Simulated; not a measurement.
Ge-73 nuclear quadrupole resonance in Ti5Ge3

Cell: a COD entry.

Space group P6_3/mcm (No. 193); a = 7.5370, c = 5.2230 Å, γ = 120.00°.

```csv
site,Wyckoff,site symmetry,x,y,z
Ti1,4d,3.2,0.3333,0.6667,0.0000
Ti5,6g,m2m,0.2300,0.0000,0.2500
Ge,6g,m2m,0.6000,0.0000,0.2500
```

One atom of each set is listed.

Computed with an electronic-structure code: DFT, PBE, plane waves and PAW (field gradients read without the response of the frozen cores, which leaves them typically 4 to 6 % off), scalar-relativistic, 420 eV cutoff, Γ-centred 5×5×6 k-points, Fermi–Dirac smearing 0.05 eV.

Ge-73: I = 9/2, Q = -196.0 mb (year-2017 value). Static lattice, zero field.

Problem. Predict the zero-field Ge-73 lines of each site.

Solution. For I = 9/2 and η = 0 the lines are |C_Q|/24 times 1, 2, 3 and 4; η shifts the lowest up most. At large η the states mix, and weaker lines appear at sums of the main ones; lines under 5 % of the strongest are left out.

```
site  atoms  V_zz (10²¹ V/m²)  C_Q (MHz)     η        line frequencies (MHz)
  Ge      6              8.97      -42.5  0.99  4.37, 4.43, 6.41, 6.49, 8.79
```

The largest force is 0.9 eV/Å, so the atoms aren't at the calculated equilibrium and relaxing them would move these values. The run finds no gap above 0.1 eV (a metal, or nearly one), so the gradients can move by 10 % or more with the k-mesh.

Timing: the run behind this (16 atoms in its input) took 16 s of wall time on one thread of AMD EPYC 9R45 (Zen 5), with a peak memory of 0.88 GiB. The command was `dft run input.yaml --threads 1 --pin off --max-ram 3072MiB --backend cpu --events-out ev --progress --plain --runs-dir out`. The host was shared, and the program was a development build.
